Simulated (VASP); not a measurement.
# SiS₂: optical spectrum of independent particles, by functional

SiS₂, Ibam (no. 72), 6 atoms in the cell.

| Functional | ε at zero frequency, electronic | Refractive index at 633 nm | Refractive index at 1064 nm | Direct gap on the mesh (eV) |
|---|---|---|---|---|
| PBE | 4.93 | 2.30 | 2.25 | 3.09 |
| LDA | 5.16 | 2.37 | 2.30 | 2.91 |
| PBEsol | 5.05 | 2.33 | 2.28 | 3.03 |
| r2SCAN | 4.54 | 2.19 | 2.15 | 3.50 |
| TB-mBJ | 4.00 | 2.05 | 2.02 | 4.10 |
| RPBE | 4.80 | 2.27 | 2.22 | 3.21 |

Limits: The 6×6×6 mesh is coarse for a spectrum: peaks stand apart that a denser mesh merges; the pull between electron and hole is left out; rows 1, 2, 3, 4, 6: the onset follows the functional's gap, which semilocal functionals usually make too small; ε and the spectrum are means over the tensor's diagonal, which can differ by direction here.

## Input of the first row

INCAR:
```
PREC = Accurate
ENCUT = 300
ISMEAR = 0
SIGMA = 0.02
EDIFF = 1E-7
LASPH = T
KPAR = 4
LWAVE = T
LCHARG = F
LOPTICS = T
ALGO = Normal
NBANDS = 48
NEDOS = 2000
CSHIFT = 0.1
GGA = PE
```

KPOINTS:
```
k-points
0
Gamma
  6 6 6
```

POSCAR:
```
SiS2
1.0
   -2.7820000000      4.7725000000      2.7760000000
    2.7820000000     -4.7725000000      2.7760000000
    2.7820000000      4.7725000000     -2.7760000000
S Si
4 2
Direct
    0.3818000000      0.7088000000      0.0906000000
    0.6182000000      0.2912000000      0.9094000000
    0.8818000000      0.7912000000      0.6730000000
    0.1182000000      0.2088000000      0.3270000000
    0.2500000000      0.2500000000      0.0000000000
    0.7500000000      0.7500000000      0.0000000000
```

Commands:
```
cat potpaw_PBE.64/S/POTCAR potpaw_PBE.64/Si/POTCAR > POTCAR
mpirun -np 4 vasp_std > vasp.out
```

Changes of the last row against the first:
```
- GGA = PE
+ GGA = RP
```

VASP 6.6.1 took 21 s on 4 cores (Intel Xeon 6975P-C (Granite Rapids)), a shared host.
